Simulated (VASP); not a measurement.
# ZrTiN2 (P4/mmm) in VASP: notebook, part 5 of 7

VASP 6.6.1. Earlier steps stand in the parts before.

### 56 Equation of state, PBE, 10.79 Å³/atom

Input file INCAR:

```
SYSTEM = ZrTiN2
PREC = Accurate
ENCUT = 450
EDIFF = 1E-6
ISMEAR = 0
SIGMA = 0.05
LREAL = .FALSE.
LASPH = .TRUE.
NELM = 100
ALGO = Normal
ISIF = 2
LWAVE = .FALSE.
LCHARG = .FALSE.
GGA = PE
ADDGRID = .TRUE.
```

Input file KPOINTS:

```
Automatic mesh
0
G
  4 4 3
  0 0 0
```

Input file POSCAR:

```
ZrTiN2
1.0
    3.1268343235      0.0000000000      0.0000000000
    0.0000000000      3.1268343235      0.0000000000
    0.0000000000      0.0000000000      4.4146128189
Zr Ti N
1 1 2
Direct
    0.0000000000      0.0000000000      0.0000000000
    0.5000000000      0.5000000000      0.5000000000
    0.5000000000      0.5000000000      0.0000000000
    0.0000000000      0.0000000000      0.5000000000
```

Launch:

```sh
$ cat potpaw_PBE.64/Zr_sv/POTCAR potpaw_PBE.64/Ti_sv/POTCAR potpaw_PBE.64/N/POTCAR > POTCAR
$ mpirun -np 1 vasp_std > vasp.out
```

Wall time 8.1 s (1 thread of Intel Xeon 6975P-C (Granite Rapids), shared host); peak memory 0.21 GiB.

These settings aren't checked as converged: the numbers below hold their error.

What came out:

| Property | Result |
| --- | --- |
| Free energy | -39.5416 eV |
| Band gap on the k mesh | none (metal or under the smearing width) |

Caveat: the k mesh is coarse (spacing up to 0.50 Å⁻¹), so the values aren't converged; the cutoff is under 1.25 times the usual one of these potentials, so pressure, stress and relaxed cells hold a basis-set (Pulay) error.

### 57 Equation of state, PBE, 11.46 Å³/atom

INCAR is that of step 56.

KPOINTS is that of step 56.

Input file POSCAR:

```
ZrTiN2
1.0
    3.1900197172      0.0000000000      0.0000000000
    0.0000000000      3.1900197172      0.0000000000
    0.0000000000      0.0000000000      4.5038209510
Zr Ti N
1 1 2
Direct
    0.0000000000      0.0000000000      0.0000000000
    0.5000000000      0.5000000000      0.5000000000
    0.5000000000      0.5000000000      0.0000000000
    0.0000000000      0.0000000000      0.5000000000
```

Potentials or basis: VASP PAW PBE potentials, release 64 (Zr_sv, Ti_sv, N).

Launch:

```sh
$ cat potpaw_PBE.64/Zr_sv/POTCAR potpaw_PBE.64/Ti_sv/POTCAR potpaw_PBE.64/N/POTCAR > POTCAR
$ mpirun -np 1 vasp_std > vasp.out
```

Run time: 8.2 s. Hardware: 1 thread of Intel Xeon 6975P-C (Granite Rapids), shared host; peak memory 0.2 GiB.

These settings aren't checked as converged: the numbers below hold their error.

What came out:

| Item | Value |
| --- | --- |
| Free energy | -39.5211 eV |
| Band gap on the k mesh | none (metal or under the smearing width) |

Caveat: the k mesh is coarse (spacing up to 0.49 Å⁻¹), so the values aren't converged; the cutoff is under 1.25 times the usual one of these potentials, so pressure, stress and relaxed cells hold a basis-set (Pulay) error.

### 58 Equation of state, PBE, 10.79 Å³/atom

INCAR, as its differences from that of step 57:

```diff
@@ -7,3 +7,3 @@
 LREAL = .FALSE.
-LASPH = .TRUE.
+LASPH = .FALSE.
 NELM = 100
@@ -14,2 +14,2 @@
 GGA = PE
-ADDGRID = .TRUE.
+ADDGRID = .FALSE.
```

KPOINTS is that of step 57.

Input file POSCAR:

```
ZrTiN2
1.0
    3.1268343235      0.0000000000      0.0000000000
    0.0000000000      3.1268343235      0.0000000000
    0.0000000000      0.0000000000      4.4146128189
Zr Ti N
1 1 2
Direct
    0.0000000000      0.0000000000      0.0000000000
    0.5000000000      0.5000000000      0.5000000000
    0.5000000000      0.5000000000      0.0000000000
    0.0000000000      0.0000000000      0.5000000000
```

Launch:

```sh
$ cat potpaw_PBE.64/Zr_sv/POTCAR potpaw_PBE.64/Ti_sv/POTCAR potpaw_PBE.64/N/POTCAR > POTCAR
$ mpirun -np 1 vasp_std > vasp.out
```

Run time: 4 s. Hardware: 1 thread of Intel Xeon 6975P-C (Granite Rapids), shared host; peak memory 0.14 GiB.

The run converged, but some of its settings lie outside the range that counts as converged, so its numbers aren't taken as properties of the crystal.

Results:

- Free energy: -39.5408 eV
- Band gap on the k mesh: none (metal or under the smearing width)

Caveat: the k mesh is coarse (spacing up to 0.50 Å⁻¹), so the values aren't converged; the cutoff is under 1.25 times the usual one of these potentials, so pressure, stress and relaxed cells hold a basis-set (Pulay) error.

### 59 Equation of state, PBE, 11.46 Å³/atom

INCAR is that of step 58.

KPOINTS is that of step 58.

Input file POSCAR:

```
ZrTiN2
1.0
    3.1900197172      0.0000000000      0.0000000000
    0.0000000000      3.1900197172      0.0000000000
    0.0000000000      0.0000000000      4.5038209510
Zr Ti N
1 1 2
Direct
    0.0000000000      0.0000000000      0.0000000000
    0.5000000000      0.5000000000      0.5000000000
    0.5000000000      0.5000000000      0.0000000000
    0.0000000000      0.0000000000      0.5000000000
```

Launch:

```sh
$ cat potpaw_PBE.64/Zr_sv/POTCAR potpaw_PBE.64/Ti_sv/POTCAR potpaw_PBE.64/N/POTCAR > POTCAR
$ mpirun -np 1 vasp_std > vasp.out
```

Run time: 4.1 s. Hardware: 1 thread of Intel Xeon 6975P-C (Granite Rapids), shared host; peak memory 0.15 GiB.

The run converged, but some of its settings lie outside the range that counts as converged, so its numbers aren't taken as properties of the crystal.

What came out:

| Property | Result |
| --- | --- |
| Free energy | -39.5202 eV |
| Band gap on the k mesh | none (metal or under the smearing width) |

Caveat: the k mesh is coarse (spacing up to 0.49 Å⁻¹), so the values aren't converged; the cutoff is under 1.25 times the usual one of these potentials, so pressure, stress and relaxed cells hold a basis-set (Pulay) error.

### 60 Equation of state, PBE, 10.79 Å³/atom

Input file INCAR:

```
SYSTEM = ZrTiN2
PREC = Normal
ENCUT = 450
EDIFF = 1E-4
ISMEAR = 0
SIGMA = 0.05
LREAL = Auto
LASPH = .TRUE.
NELM = 100
ALGO = Normal
ISIF = 2
LWAVE = .FALSE.
LCHARG = .FALSE.
GGA = PE
ADDGRID = .FALSE.
```

KPOINTS is that of step 59.

Input file POSCAR:

```
ZrTiN2
1.0
    3.1268343235      0.0000000000      0.0000000000
    0.0000000000      3.1268343235      0.0000000000
    0.0000000000      0.0000000000      4.4146128189
Zr Ti N
1 1 2
Direct
    0.0000000000      0.0000000000      0.0000000000
    0.5000000000      0.5000000000      0.5000000000
    0.5000000000      0.5000000000      0.0000000000
    0.0000000000      0.0000000000      0.5000000000
```

Potentials or basis: VASP PAW PBE potentials, release 64 (Zr_sv, Ti_sv, N).

Launch:

```sh
$ cat potpaw_PBE.64/Zr_sv/POTCAR potpaw_PBE.64/Ti_sv/POTCAR potpaw_PBE.64/N/POTCAR > POTCAR
$ mpirun -np 1 vasp_std > vasp.out
```

Run time: 3.4 s. Hardware: 1 thread of Intel Xeon 6975P-C (Granite Rapids), shared host; peak memory 0.11 GiB.

These settings aren't checked as converged: the numbers below hold their error.

What came out:

```
Free energy            : -39.5457 eV
Band gap on the k mesh : none (metal or under the smearing width)
```

Caveat: the k mesh is coarse (spacing up to 0.50 Å⁻¹), so the values aren't converged; the cutoff is under 1.25 times the usual one of these potentials, so pressure, stress and relaxed cells hold a basis-set (Pulay) error.

### 61 Equation of state, PBE, 11.46 Å³/atom

INCAR is that of step 60.

KPOINTS is that of step 60.

Input file POSCAR:

```
ZrTiN2
1.0
    3.1900197172      0.0000000000      0.0000000000
    0.0000000000      3.1900197172      0.0000000000
    0.0000000000      0.0000000000      4.5038209510
Zr Ti N
1 1 2
Direct
    0.0000000000      0.0000000000      0.0000000000
    0.5000000000      0.5000000000      0.5000000000
    0.5000000000      0.5000000000      0.0000000000
    0.0000000000      0.0000000000      0.5000000000
```

Launch:

```sh
$ cat potpaw_PBE.64/Zr_sv/POTCAR potpaw_PBE.64/Ti_sv/POTCAR potpaw_PBE.64/N/POTCAR > POTCAR
$ mpirun -np 1 vasp_std > vasp.out
```

Wall time 4.6 s (1 thread of Intel Xeon 6975P-C (Granite Rapids), shared host); peak memory 0.12 GiB.

These settings aren't checked as converged: the numbers below hold their error.

Results:

```
Free energy            : -39.5237 eV
Band gap on the k mesh : none (metal or under the smearing width)
```

Caveat: the k mesh is coarse (spacing up to 0.49 Å⁻¹), so the values aren't converged; the cutoff is under 1.25 times the usual one of these potentials, so pressure, stress and relaxed cells hold a basis-set (Pulay) error.

### 62 Equation of state, PBE, 10.79 Å³/atom

Input file INCAR:

```
SYSTEM = ZrTiN2
PREC = Accurate
ENCUT = 700
EDIFF = 1E-6
ISMEAR = 0
SIGMA = 0.05
LREAL = .FALSE.
LASPH = .TRUE.
NELM = 100
ALGO = Normal
ISIF = 2
LWAVE = .FALSE.
LCHARG = .FALSE.
GGA = PE
ADDGRID = .FALSE.
```

Input file KPOINTS:

```
Automatic mesh
0
G
  3 3 3
  0 0 0
```

Input file POSCAR:

```
ZrTiN2
1.0
    3.1268343235      0.0000000000      0.0000000000
    0.0000000000      3.1268343235      0.0000000000
    0.0000000000      0.0000000000      4.4146128189
Zr Ti N
1 1 2
Direct
    0.0000000000      0.0000000000      0.0000000000
    0.5000000000      0.5000000000      0.5000000000
    0.5000000000      0.5000000000      0.0000000000
    0.0000000000      0.0000000000      0.5000000000
```

Launch:

```sh
$ cat potpaw_PBE.64/Zr_sv/POTCAR potpaw_PBE.64/Ti_sv/POTCAR potpaw_PBE.64/N/POTCAR > POTCAR
$ mpirun -np 1 vasp_std > vasp.out
```

It took 6.5 s on 1 thread of Intel Xeon 6975P-C (Granite Rapids), shared host; peak memory 0.18 GiB.

These settings aren't checked as converged: the numbers below hold their error.

What came out:

```yaml
Free_energy: -39.5230 eV
Pressure: 6.5 GPa
Band_gap_on_the_k_mesh: none (metal or under the smearing width)
```

Caveat: the k mesh is coarse (spacing up to 0.67 Å⁻¹), so the values aren't converged.

### 63 Equation of state, PBE, 11.46 Å³/atom

INCAR is that of step 62.

KPOINTS is that of step 62.

Input file POSCAR:

```
ZrTiN2
1.0
    3.1900197172      0.0000000000      0.0000000000
    0.0000000000      3.1900197172      0.0000000000
    0.0000000000      0.0000000000      4.5038209510
Zr Ti N
1 1 2
Direct
    0.0000000000      0.0000000000      0.0000000000
    0.5000000000      0.5000000000      0.5000000000
    0.5000000000      0.5000000000      0.0000000000
    0.0000000000      0.0000000000      0.5000000000
```

Potentials or basis: VASP PAW PBE potentials, release 64 (Zr_sv, Ti_sv, N).

Launch:

```sh
$ cat potpaw_PBE.64/Zr_sv/POTCAR potpaw_PBE.64/Ti_sv/POTCAR potpaw_PBE.64/N/POTCAR > POTCAR
$ mpirun -np 1 vasp_std > vasp.out
```

It took 7 s on 1 thread of Intel Xeon 6975P-C (Granite Rapids), shared host; peak memory 0.17 GiB.

The run converged, but some of its settings lie outside the range that counts as converged, so its numbers aren't taken as properties of the crystal.

What came out:

- Free energy: -39.5039 eV
- Pressure: -8.5 GPa
- Band gap on the k mesh: none (metal or under the smearing width)

Caveat: the k mesh is coarse (spacing up to 0.66 Å⁻¹), so the values aren't converged.

### 64 Equation of state, PBE, 10.79 Å³/atom

INCAR, as its differences from that of step 63:

```diff
@@ -2,3 +2,3 @@
 PREC = Accurate
-ENCUT = 700
+ENCUT = 550
 EDIFF = 1E-6
```

Input file KPOINTS:

```
Automatic mesh
0
G
  4 4 3
  0 0 0
```

Input file POSCAR:

```
ZrTiN2
1.0
    3.1268343235      0.0000000000      0.0000000000
    0.0000000000      3.1268343235      0.0000000000
    0.0000000000      0.0000000000      4.4146128189
Zr Ti N
1 1 2
Direct
    0.0000000000      0.0000000000      0.0000000000
    0.5000000000      0.5000000000      0.5000000000
    0.5000000000      0.5000000000      0.0000000000
    0.0000000000      0.0000000000      0.5000000000
```

Launch:

```sh
$ cat potpaw_PBE.64/Zr_sv/POTCAR potpaw_PBE.64/Ti_sv/POTCAR potpaw_PBE.64/N/POTCAR > POTCAR
$ mpirun -np 1 vasp_std > vasp.out
```

It took 6.1 s on 1 thread of Intel Xeon 6975P-C (Granite Rapids), shared host; peak memory 0.15 GiB.

These settings aren't checked as converged: the numbers below hold their error.

Results:

- Free energy: -39.5365 eV
- Pressure: 6.5 GPa
- Band gap on the k mesh: none (metal or under the smearing width)

Caveat: the k mesh is coarse (spacing up to 0.50 Å⁻¹), so the values aren't converged.

### 65 Equation of state, PBE, 11.46 Å³/atom

INCAR is that of step 64.

KPOINTS is that of step 64.

Input file POSCAR:

```
ZrTiN2
1.0
    3.1900197172      0.0000000000      0.0000000000
    0.0000000000      3.1900197172      0.0000000000
    0.0000000000      0.0000000000      4.5038209510
Zr Ti N
1 1 2
Direct
    0.0000000000      0.0000000000      0.0000000000
    0.5000000000      0.5000000000      0.5000000000
    0.5000000000      0.5000000000      0.0000000000
    0.0000000000      0.0000000000      0.5000000000
```

Launch:

```sh
$ cat potpaw_PBE.64/Zr_sv/POTCAR potpaw_PBE.64/Ti_sv/POTCAR potpaw_PBE.64/N/POTCAR > POTCAR
$ mpirun -np 1 vasp_std > vasp.out
```

It took 6.5 s on 1 thread of Intel Xeon 6975P-C (Granite Rapids), shared host; peak memory 0.16 GiB.

These settings aren't checked as converged: the numbers below hold their error.

What came out:

```
Free energy            : -39.5162 eV
Pressure               : -8.5 GPa
Band gap on the k mesh : none (metal or under the smearing width)
```

Caveat: the k mesh is coarse (spacing up to 0.49 Å⁻¹), so the values aren't converged.

### 66 Equation of state, PBE, 10.79 Å³/atom

INCAR, as its differences from that of step 65:

```diff
@@ -2,3 +2,3 @@
 PREC = Accurate
-ENCUT = 550
+ENCUT = 350
 EDIFF = 1E-6
```

Input file KPOINTS:

```
Automatic mesh
0
G
  5 5 4
  0 0 0
```

Input file POSCAR:

```
ZrTiN2
1.0
    3.1268343235      0.0000000000      0.0000000000
    0.0000000000      3.1268343235      0.0000000000
    0.0000000000      0.0000000000      4.4146128189
Zr Ti N
1 1 2
Direct
    0.0000000000      0.0000000000      0.0000000000
    0.5000000000      0.5000000000      0.5000000000
    0.5000000000      0.5000000000      0.0000000000
    0.0000000000      0.0000000000      0.5000000000
```

Potentials or basis: VASP PAW PBE potentials, release 64 (Zr_sv, Ti_sv, N).

Launch:

```sh
$ cat potpaw_PBE.64/Zr_sv/POTCAR potpaw_PBE.64/Ti_sv/POTCAR potpaw_PBE.64/N/POTCAR > POTCAR
$ mpirun -np 1 vasp_std > vasp.out
```

Wall time 6.5 s (1 thread of Intel Xeon 6975P-C (Granite Rapids), shared host); peak memory 0.13 GiB.

The run converged, but a check on its numbers failed (symmetry, net force, bounds or a known fault of this set-up), so they aren't taken as properties of the crystal.

Caveat: the k mesh is coarse (spacing up to 0.40 Å⁻¹), so the values aren't converged; the cutoff lies under the usual one of these potentials, so the numbers hold a large basis-set error.

### 67 Equation of state, PBE, 11.46 Å³/atom

INCAR is that of step 66.

KPOINTS is that of step 66.

Input file POSCAR:

```
ZrTiN2
1.0
    3.1900197172      0.0000000000      0.0000000000
    0.0000000000      3.1900197172      0.0000000000
    0.0000000000      0.0000000000      4.5038209510
Zr Ti N
1 1 2
Direct
    0.0000000000      0.0000000000      0.0000000000
    0.5000000000      0.5000000000      0.5000000000
    0.5000000000      0.5000000000      0.0000000000
    0.0000000000      0.0000000000      0.5000000000
```

Launch:

```sh
$ cat potpaw_PBE.64/Zr_sv/POTCAR potpaw_PBE.64/Ti_sv/POTCAR potpaw_PBE.64/N/POTCAR > POTCAR
$ mpirun -np 1 vasp_std > vasp.out
```

Run time: 6.4 s. Hardware: 1 thread of Intel Xeon 6975P-C (Granite Rapids), shared host; peak memory 0.13 GiB.

The run converged, but a check on its numbers failed (symmetry, net force, bounds or a known fault of this set-up), so they aren't taken as properties of the crystal.

Caveat: the k mesh is coarse (spacing up to 0.39 Å⁻¹), so the values aren't converged; the cutoff lies under the usual one of these potentials, so the numbers hold a large basis-set error.

### 68 Equation of state, PBE, 10.79 Å³/atom

INCAR, as its differences from that of step 67:

```diff
@@ -2,3 +2,3 @@
 PREC = Accurate
-ENCUT = 350
+ENCUT = 250
 EDIFF = 1E-6
```

Input file KPOINTS:

```
Automatic mesh
0
G
  6 6 5
  0 0 0
```

Input file POSCAR:

```
ZrTiN2
1.0
    3.1268343235      0.0000000000      0.0000000000
    0.0000000000      3.1268343235      0.0000000000
    0.0000000000      0.0000000000      4.4146128189
Zr Ti N
1 1 2
Direct
    0.0000000000      0.0000000000      0.0000000000
    0.5000000000      0.5000000000      0.5000000000
    0.5000000000      0.5000000000      0.0000000000
    0.0000000000      0.0000000000      0.5000000000
```

Launch:

```sh
$ cat potpaw_PBE.64/Zr_sv/POTCAR potpaw_PBE.64/Ti_sv/POTCAR potpaw_PBE.64/N/POTCAR > POTCAR
$ mpirun -np 1 vasp_std > vasp.out
```

It took 5 s on 1 thread of Intel Xeon 6975P-C (Granite Rapids), shared host; peak memory 0.12 GiB.

The run converged, but a check on its numbers failed (symmetry, net force, bounds or a known fault of this set-up), so they aren't taken as properties of the crystal.

Caveat: the cutoff lies under the usual one of these potentials, so the numbers hold a large basis-set error; the cell as given lies far from equilibrium.

### 69 Equation of state, PBE, 11.46 Å³/atom

INCAR is that of step 68.

KPOINTS is that of step 68.

Input file POSCAR:

```
ZrTiN2
1.0
    3.1900197172      0.0000000000      0.0000000000
    0.0000000000      3.1900197172      0.0000000000
    0.0000000000      0.0000000000      4.5038209510
Zr Ti N
1 1 2
Direct
    0.0000000000      0.0000000000      0.0000000000
    0.5000000000      0.5000000000      0.5000000000
    0.5000000000      0.5000000000      0.0000000000
    0.0000000000      0.0000000000      0.5000000000
```

Potentials or basis: VASP PAW PBE potentials, release 64 (Zr_sv, Ti_sv, N).

Launch:

```sh
$ cat potpaw_PBE.64/Zr_sv/POTCAR potpaw_PBE.64/Ti_sv/POTCAR potpaw_PBE.64/N/POTCAR > POTCAR
$ mpirun -np 1 vasp_std > vasp.out
```

Wall time 5 s (1 thread of Intel Xeon 6975P-C (Granite Rapids), shared host); peak memory 0.12 GiB.

The run converged, but a check on its numbers failed (symmetry, net force, bounds or a known fault of this set-up), so they aren't taken as properties of the crystal.

Caveat: the cutoff lies under the usual one of these potentials, so the numbers hold a large basis-set error; the cell as given lies far from equilibrium.

### 70 Equation of state, PBE, 10.79 Å³/atom

INCAR, as its differences from that of step 69:

```diff
@@ -2,3 +2,3 @@
 PREC = Accurate
-ENCUT = 250
+ENCUT = 400
 EDIFF = 1E-6
```

Input file KPOINTS:

```
Automatic mesh
0
G
  5 5 4
  0 0 0
```

Input file POSCAR:

```
ZrTiN2
1.0
    3.1268343235      0.0000000000      0.0000000000
    0.0000000000      3.1268343235      0.0000000000
    0.0000000000      0.0000000000      4.4146128189
Zr Ti N
1 1 2
Direct
    0.0000000000      0.0000000000      0.0000000000
    0.5000000000      0.5000000000      0.5000000000
    0.5000000000      0.5000000000      0.0000000000
    0.0000000000      0.0000000000      0.5000000000
```

Launch:

```sh
$ cat potpaw_PBE.64/Zr_sv/POTCAR potpaw_PBE.64/Ti_sv/POTCAR potpaw_PBE.64/N/POTCAR > POTCAR
$ mpirun -np 1 vasp_std > vasp.out
```

Wall time 6.6 s (1 thread of Intel Xeon 6975P-C (Granite Rapids), shared host); peak memory 0.14 GiB.

These settings aren't checked as converged: the numbers below hold their error.

What came out:

| Item | Value |
| --- | --- |
| Free energy | -39.7251 eV |
| Band gap on the k mesh | none (metal or under the smearing width) |

Caveat: the k mesh is coarse (spacing up to 0.40 Å⁻¹), so the values aren't converged; the cutoff is under 1.25 times the usual one of these potentials, so pressure, stress and relaxed cells hold a basis-set (Pulay) error.

### 71 Equation of state, PBE, 11.46 Å³/atom

INCAR is that of step 70.

KPOINTS is that of step 70.

Input file POSCAR:

```
ZrTiN2
1.0
    3.1900197172      0.0000000000      0.0000000000
    0.0000000000      3.1900197172      0.0000000000
    0.0000000000      0.0000000000      4.5038209510
Zr Ti N
1 1 2
Direct
    0.0000000000      0.0000000000      0.0000000000
    0.5000000000      0.5000000000      0.5000000000
    0.5000000000      0.5000000000      0.0000000000
    0.0000000000      0.0000000000      0.5000000000
```

Launch:

```sh
$ cat potpaw_PBE.64/Zr_sv/POTCAR potpaw_PBE.64/Ti_sv/POTCAR potpaw_PBE.64/N/POTCAR > POTCAR
$ mpirun -np 1 vasp_std > vasp.out
```

Wall time 7.4 s (1 thread of Intel Xeon 6975P-C (Granite Rapids), shared host); peak memory 0.14 GiB.

These settings aren't checked as converged: the numbers below hold their error.

Results:

- Free energy: -39.6968 eV
- Band gap on the k mesh: none (metal or under the smearing width)

Caveat: the k mesh is coarse (spacing up to 0.39 Å⁻¹), so the values aren't converged; the cutoff is under 1.25 times the usual one of these potentials, so pressure, stress and relaxed cells hold a basis-set (Pulay) error.

### 72 Equation of state, PBE, 10.79 Å³/atom

INCAR, as its differences from that of step 71:

```diff
@@ -2,3 +2,3 @@
 PREC = Accurate
-ENCUT = 400
+ENCUT = 700
 EDIFF = 1E-6
```

Input file KPOINTS:

```
Automatic mesh
0
G
  4 4 3
  0 0 0
```

Input file POSCAR:

```
ZrTiN2
1.0
    3.1268343235      0.0000000000      0.0000000000
    0.0000000000      3.1268343235      0.0000000000
    0.0000000000      0.0000000000      4.4146128189
Zr Ti N
1 1 2
Direct
    0.0000000000      0.0000000000      0.0000000000
    0.5000000000      0.5000000000      0.5000000000
    0.5000000000      0.5000000000      0.0000000000
    0.0000000000      0.0000000000      0.5000000000
```

Potentials or basis: VASP PAW PBE potentials, release 64 (Zr_sv, Ti_sv, N).

Launch:

```sh
$ cat potpaw_PBE.64/Zr_sv/POTCAR potpaw_PBE.64/Ti_sv/POTCAR potpaw_PBE.64/N/POTCAR > POTCAR
$ mpirun -np 1 vasp_std > vasp.out
```

Run time: 8.9 s. Hardware: 1 thread of Intel Xeon 6975P-C (Granite Rapids), shared host; peak memory 0.18 GiB.

These settings aren't checked as converged: the numbers below hold their error.

Results:

```
Free energy            : -39.5473 eV
Pressure               : 6.4 GPa
Band gap on the k mesh : none (metal or under the smearing width)
```

Caveat: the k mesh is coarse (spacing up to 0.50 Å⁻¹), so the values aren't converged.

(Part 5 of 7 ends here.)
